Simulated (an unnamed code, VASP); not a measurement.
**One calculation of CuO, two programs**

```xyz
6
Lattice="4.1609 0.0000 0.0000 0.0000 4.1609 0.0000 0.0000 0.0000 3.8876" Properties=species:S:1:pos:R:3 pbc="T T T"
Cu    2.0805    0.0000    1.9438
Cu    0.0000    2.0805    1.9438
Cu    0.0000    0.0000    0.0000
O     0.0000    0.0000    1.9438
O     2.0805    0.0000    0.0000
O     0.0000    2.0805    0.0000
```

Measurements of this composition are mostly on another form, of space group No. 15.

Alike in both runs: task single point; functional PBEsol; k mesh 7 × 7 × 7; occupations fermi-dirac, width 0.05 eV; no spin polarisation.

```csv
,VASP,unnamed code
version,VASP 6.6.1,unnamed code
potentials or method,"VASP PAW PBE potentials, release 64 (Cu, O)",unnamed-code PAW
plane-wave cutoff (eV),520,420
valence electrons in the cell,51,75
```

|  | VASP | unnamed code | unnamed code less VASP |
| --- | --- | --- | --- |
| gap on the k mesh at the Fermi level (eV) | none | none | - |
| pressure (GPa) | -4.9 | -5.5 | -0.59 |
| largest component of the traceless stress (GPa) | 2.15 | 2.66 | +0.509 |

A gap of «none» marks a metal or a gap that the smearing closes. The two sets of potentials don't hold the same shells in valence.

Caveats: an odd number of electrons without spin polarisation forces a metal; a magnetic or distorted state may lie lower; the run has no spin polarisation; semilocal functionals often make such compounds metallic where correlation or magnetic order opens a gap, which also shifts bond lengths; the PAW data sets were made with another functional, which shifts forces and pressure a little (VASP); the pressure holds a Pulay correction of +0.7 GPa for the finite cutoff (unnamed code); the PAW data sets come from PBE, with cores solved anew for the run's functional, which leaves a small shift of forces and pressure (unnamed code). With open d or f shells a metallic result of PBEsol can be an artefact of self-interaction; +U or a hybrid may open a gap.

How long it took:

- unnamed code: 6.8 s of wall time on 1 thread of an Intel Xeon at 2.3 GHz, started by `dft run input.yaml --threads 1 --pin off --max-ram 3584MiB --backend cpu --events-out ev --progress --plain --runs-dir out`.

Each run was timed once on a shared host, so it is rough. A run may also have computed things that aren't shown. The unnamed code was a development build.
